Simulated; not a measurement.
**SnP: relaxed, then solved by several methods**

What cell, bands and charges does SnP have, and do the methods agree? The runs shown use PAW, LAPW and crystal datasets. Its runs: cell and atoms relaxed (PAW and LAPW); the reference run (LAPW, PAW and crystal datasets).

Method: DFT PBE, with the methods named in each step.

### Step 1. The structure to begin with

The structure is cubic, space group Fm-3m (No. 225). Conventional cell: a = 5.559 Å, b = 5.559 Å, c = 5.559 Å, α = 90.00°, β = 90.00°, γ = 90.00°. Around Sn (site symmetry m-3m) lie 6 P at 2.78 Å. P (site symmetry m-3m) has 6 Sn at 2.78 Å as nearest neighbours.

Coordinates:

```
Sn P
1.0
     0.00000    2.77934    2.77934
     2.77934    0.00000    2.77934
     2.77934    2.77934    0.00000
Sn P
1 1
Direct
  0.50000 0.50000 0.50000
  0.00000 0.00000 0.00000
```

Atoms are numbered in the order of the input: Sn1, P2.

### Step 2. Cell and atoms relaxed, PAW

input.yaml reads:

```yaml
crystal:
  lattice:
    - [0.0, 2.7793363473, 2.7793363473]
    - [2.7793363473, 0.0, 2.7793363473]
    - [2.7793363473, 2.7793363473, 0.0]
  atoms:
    - { symbol: Sn, position: [0.5, 0.5, 0.5] }
    - { symbol: P, position: [0.0, 0.0, 0.0] }
kpoints:
  mp_grid: { grid: [13, 13, 13] }
scf:
  occupations: { method: fermi_dirac, width: 0.05 }
hamiltonian:
  xc: pbe
  pseudopotentials: { kind: paw }
output:
  forces: true
  stress: true
relax:
  f_tol: 0.005
  max_steps: 50
  cell: {}
```

Launch:

```
$ dft run input.yaml --threads 1 --pin off --max-ram 2048MiB --backend cpu --events-out ev --progress --plain --runs-dir out
```

The runs that follow: The relaxed cell, LAPW; The relaxed cell, PAW; The relaxed cell, crystal datasets; Cell and atoms relaxed, LAPW.

Q: Predict the outcome of this session. Wanted: volume, relaxed; gap (for each run or level that gives them).

As calculated:

```
              quantity                  value
 volume, relaxed (PAW)  21.857 Å³/atom, Fm-3m
volume, relaxed (LAPW)  21.857 Å³/atom, Fm-3m
            gap (LAPW)                   none
```

What this shows: Relaxing changes the volume by +1.8 %, to 21.86 Å³/atom; LAPW takes no step, as its stress at PAW's cell is inside the tolerance. With 35 electrons in the bands of a cell, and no spin, a band must be partly filled: it is a metal at this level. P 3p carries the largest share, 44 %, of the projected states within 0.3 eV of the Fermi level. The projection holds only the free atom's occupied shells (Sn 5s, Sn 5p, P 3s, P 3p in this range). PAW lies less than 0.01 GPa from LAPW in pressure.

Run times: 5 timed runs behind this (inputs of 2 atoms) took 1.5 to 8.7 s of wall time each (median 4.2 s), on one thread of AMD EPYC 9R45 (Zen 5). The hosts were shared with other jobs. The program was a development build.
